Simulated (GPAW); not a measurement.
Runs of GPAW 26.7.0 on MnS. Symmetry: Fm-3m, No. 225, cubic system. Conventional cell: a = 5.209 Å, b = 5.209 Å, c = 5.209 Å, α = 90.00°, β = 90.00°, γ = 90.00°. Mn (site symmetry m-3m) has 6 S at 2.60 Å as nearest neighbours. S (site symmetry m-3m) is surrounded by 6 Mn at 2.60 Å. 

```csv
task,level,potentials or basis,cell,band path,band points,optimizer,fmax,max steps,gap on the mesh (eV),pressure (GPa),moment (μB),relaxed volume (Å³/atom)
band structure,PBEsol,"PAW data sets generated in the run's folder for this functional, pw",as given,"GXWKGLUWLK,UX",80,-,-,-,-,-7.2,(b),-
band structure,LDA,"the program's PAW data sets (release 1.2.1) made for this functional, pw",as given,"GXWKGLUWLK,UX",80,-,-,-,-,(a),4.53,-
relaxation of cell and atoms,LDA,"the program's PAW data sets (release 1.2.1) made for this functional, pw",relaxed,-,-,BFGS,0.02 eV/Å,100,none,0.0,3.60,13.90
relaxation of cell and atoms,PBEsol,"PAW data sets generated in the run's folder for this functional, pw",relaxed to -1 GPa,-,-,LBFGS,0.02 eV/Å,60,none,-1.2,4.01,-
relaxation of cell and atoms,PBEsol+D3(BJ),"PAW data sets generated in the run's folder for this functional, pw",relaxed,-,-,BFGS,0.02 eV/Å,100,none,0.2,3.92,14.47
relaxation of cell and atoms,PBEsol+D4,"PAW data sets generated in the run's folder for this functional, pw",relaxed,-,-,BFGS,0.01 eV/Å,40,none,0.0,3.93,14.56
```

Alike in all rows: spin collinear, ferromagnetic start; k mesh 9 × 9 × 9; cutoff (eV) 600; smearing fermi-dirac 0.05 eV.

Task: Fill in the values left out.

Result: (a) -11.7; (b) 4.66.

Caveats: a cell with one magnetic atom can't hold antiferromagnetic order, which such compounds often take; semilocal functionals often make such compounds metallic where correlation or magnetic order opens a gap, which also shifts bond lengths; each step starts from the last one's moments, so a moment once lost doesn't come back (some runs); the real-space grid changes only in steps as the cell moves (some runs); the volume moved by over 15 % at a fixed basis, so the end points are rough (some runs); the volume moved by -18 % from the deposited cell, more than functionals usually miss (some runs); pairwise dispersion overbinds metals, which lowers pressure and volume (some runs).

A gap of «none» marks a metal or a gap under the smearing width.

Runs at the PBE level aren't shown here.

Wall-clock times with 2 atoms in the input: LDA band structure, 99 s; PBEsol band structure, 99 s; PBEsol+D3(BJ) cell relaxation, 2.7 min; PBEsol cell relaxation, 2.7 min; LDA cell relaxation, 3.1 min; PBEsol+D4 cell relaxation, 5.2 min. They ran on one thread of Arm Neoverse V1. Each time covers all that its run computed. The hosts were shared with other jobs.
